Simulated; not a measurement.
## Re2C (P6_3/mmc): electronic heat capacity and spin susceptibility from the density of states

These are results of an electronic-structure code, DFT r2SCAN, scalar-relativistic, plane waves, PAW, not measurements.

Settings: cutoff 500 eV, Γ-centred mesh 12×12×4 on the computed 6-atom cell, Gaussian smearing of 0.10 eV; no spin polarisation.

Relaxed cell: P6_3/mmc, a = 2.847 Å, b = 2.847 Å, c = 9.842 Å, α = 90.00°, β = 90.00°, γ = 120.00°, 6 atoms in the primitive cell. Whether it is the stable form of this composition wasn't checked.

The density of states at the Fermi level is 1.403 states/eV in the cell of 6 atoms (2 formula units; both spins, tetrahedra on a 18×18×6 mesh).

Problem. What Sommerfeld coefficient and Pauli susceptibility does this give?

Solution. Per formula unit N(E_F) = 0.701 states/eV. γ = (π²/3) k_B² N(E_F) N_A = 2.357 mJ/(mol K²) per state/eV, so γ = 1.7 mJ/(mol K²), a mole of formula units. χ_P = μ_B² N(E_F) N_A = 3.23×10⁻⁵ emu/mol per state/eV gives 2.3×10⁻⁵ emu/mol. This is the bare band result: a measured γ of the same phase is as a rule larger by a factor 1 + λ from phonons and spin fluctuations, the spin part of χ is larger by the Stoner factor, and a measured χ also holds orbital and core terms. N(E_F) at one energy is sensitive to the mesh where the density of states has sharp peaks.

Spin-orbit coupling is left out, which matters for the bands of heavy elements.

Cost: 1 run of about 3.9 core-minutes, on Intel Xeon Processor @ 2.50GHz (Skylake/Cascade Lake) (shared hosts).